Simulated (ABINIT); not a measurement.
A run of ABINIT 10.8.3 (patched build) is set up as follows.

Contents of run.abi:

```
# Pseudopotentials
pp_dirpath "./"
pseudos "Hg.upf, S.upf"

# Structure
acell 3*1.0
rprim
     0.0000000000     5.5290551817     5.5290551817
     5.5290551817     0.0000000000     5.5290551817
     5.5290551817     5.5290551817     0.0000000000
ntypat 2
znucl 80 16
natom 2
typat 1 2
xred
     0.0000000000     0.0000000000     0.0000000000
     0.7500000000     0.7500000000     0.7500000000

# Plane-wave basis
ecut 29.0

# k points
kptopt 1
ngkpt 6 6 6
nshiftk 1
shiftk 0.0 0.0 0.0

# Exchange and correlation
ixc -116133

# Bands and occupations
nband 17
occopt 3
tsmear 0.00183747

# SCF cycle
nstep 100
tolvrs 1.0e-10

# Output
iomode 3
prtwf 0
prtden 0
prteig 0
prtebands 0
prtvol 2
```

Potentials or basis: PseudoDojo NC SR PBEsol v0.4.1 standard.

Launch:

```sh
$ abinit run.abi > log 2>&1
```

What does it give for the band gap on the k mesh?

None (metal or under the smearing width).

Predict the pressure.

0.4 GPa.

The run has no spin-orbit coupling, so splittings on Hg are missing.

Timing: the PBEsol single point behind this (2 atoms in its input) took 28 s on one thread of Intel Xeon at 2.7 GHz. The host was shared with other jobs, which can slow a run.
